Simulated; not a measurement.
# How far is PAW off for VRu?

```yaml
crystal:
  lattice:
    - [2.96000, 0.00000, 0.00000]
    - [0.00000, 2.96000, 0.00000]
    - [0.00000, 0.00000, 3.09000]
  atoms:
    - { symbol: V, position: [0.50000, 0.50000, 0.50000] }
    - { symbol: Ru, position: [0.00000, 0.00000, 0.00000] }
```

Atoms are numbered in the order listed.

The cell is COD entry 1527436, as deposited and not checked against the literature; nothing was relaxed.

Other magnetic orders may lie lower; this is the state that the run reached. So small a moment can vanish with a denser mesh or another smearing.

All numbers are computed: DFT, PBE, PAW with the program's default frozen-core files, scalar-relativistic; DFT, PBE, all-electron PAW with datasets made for the crystal, scalar-relativistic; DFT, PBE, all-electron LAPW, scalar-relativistic.

For PAW: a Γ-centred 12×12×12 k mesh, Fermi–Dirac smearing of 0.03 eV, cutoff 420 eV, spin-polarised from start moments V1 1.5 μB. The crystal-made all-electron datasets (AE datasets) take a cutoff of 300 eV at this cell. LAPW targets a basis error of 1 meV/atom. The runs share mesh, smearing and spin set-up. Plane-wave (PAW) pressures include the program's estimate of the Pulay term.

Stress and pressure are positive in compression.

No spin–orbit coupling: at heavy atoms the gradients can be off by tens of per cent for that reason.

In a metal, gradients converge slowly with the k mesh: the values move by tens of per cent from one mesh to another, at times in sign, so only the comparison on one mesh counts.

Levels count from the Fermi level.

```
                                               quantity     PAW  AE datasets    LAPW
                                         pressure (GPa)    1.31         1.22    1.22
                                        stress xx (GPa)       ?         2.54    2.54
                                        stress zz (GPa)   -1.25        -1.41   -1.41
                                moment of the cell (μB)   0.539        0.544   0.544
                 highest filled spin-up level at Γ (eV)  -1.837       -1.835  -1.835
                   lowest empty spin-up level at Γ (eV)   0.321        0.324   0.324
                 highest filled spin-up level at Z (eV)  -0.455       -0.459  -0.459
                   lowest empty spin-up level at Z (eV)   0.544        0.540   0.540
                 highest filled spin-up level at X (eV)  -0.506       -0.509  -0.509
                   lowest empty spin-up level at X (eV)   0.386        0.381   0.381
largest principal field gradient Vzz at Ru2 (10²¹ V/m²)    3.64            ?       –
```

**Question.** Fill in "AE datasets" for the row "largest principal field gradient Vzz at Ru2 (10²¹ V/m²)".

**Answer.** 3.77.

**Question.** Give the missing entry: row "stress xx (GPa)", column "PAW".

**Answer.** 2.59.

Cost: 3 timed runs behind this (inputs of 2 atoms) took 39 s to 2.5 min of wall time each, on one thread of Arm Neoverse V1. Launch command: `dft run input.yaml --threads 1 --pin off --max-ram 3072MiB --backend cpu --events-out ev --progress --plain --runs-dir out`. The hosts were shared, so the times are rough. The program was a development build.
